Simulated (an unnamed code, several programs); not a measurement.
A 10-atom cell of CdTiO₃ started from a crystallographic database, relaxed with PBE in the unnamed code (plane waves, PAW): space group R-3 (No. 148), trigonal; a = 5.293 Å, c = 15.064 Å in the conventional setting, 12.18 Å³ an atom. Ti is surrounded by 6 O at 1.89–2.11 Å; Cd is surrounded by 6 O at 2.24–2.45 Å; O is surrounded by 2 Ti at 1.89–2.11 Å and 2 Cd at 2.24–2.45 Å. The cell was then scaled with its shape and fractional coordinates held, which makes it stiffer than a relaxed compression. Spin-unpolarised throughout; all numbers are computed.

```tsv
V (Å³/atom)	E (meV/atom)
11.452	26.42
11.817	6.24
12.183	0.00
12.914	21.21
```

(1) Pass a cubic E = c₀ + c₁u + c₂u² + c₃u³, with u = V − 12.091 Å³, through these points.

(2) Where is the minimum, and what bulk modulus follows?

(3) Predict the energy and the pressure at the withheld volume, 12.548 Å³.

## Answers

(1) c₀ = 0.36, c₁ = -8.172, c₂ = 46.515, c₃ = -7.0580 (meV and Å³).

(2) dE/du = 0 at u = +0.090, so V₀ = 12.18 Å³. B = V₀ d²E/dV² = 12.18 × (2c₂ + 6c₃u) = 12.18 × 89.233 = 1087 meV/Å³, and 1 meV/Å³ is 0.16022 GPa: 174 GPa. A third-order Birch-Murnaghan fit to all five points gives 12.18 Å³ and 172 GPa.

(3) With u = +0.457: E ≈ 5.67 meV and P = −dE/dV ≈ -4.79 GPa. The run gives 5.57 meV and, from its stress, -4.77 GPa.

Timing: 5 of the runs behind this (PBE single point; inputs of 10 atoms) took 8.2 to 9.4 s of wall time each (median 8.8 s), on 2 threads of Arm Neoverse V1. Launch command: `dft run input.yaml --threads 2 --pin off --max-ram 3686MiB --backend cpu --events-out ev --progress --plain --runs-dir out`. The hosts were shared, so the times are rough. The unnamed code was a development build.
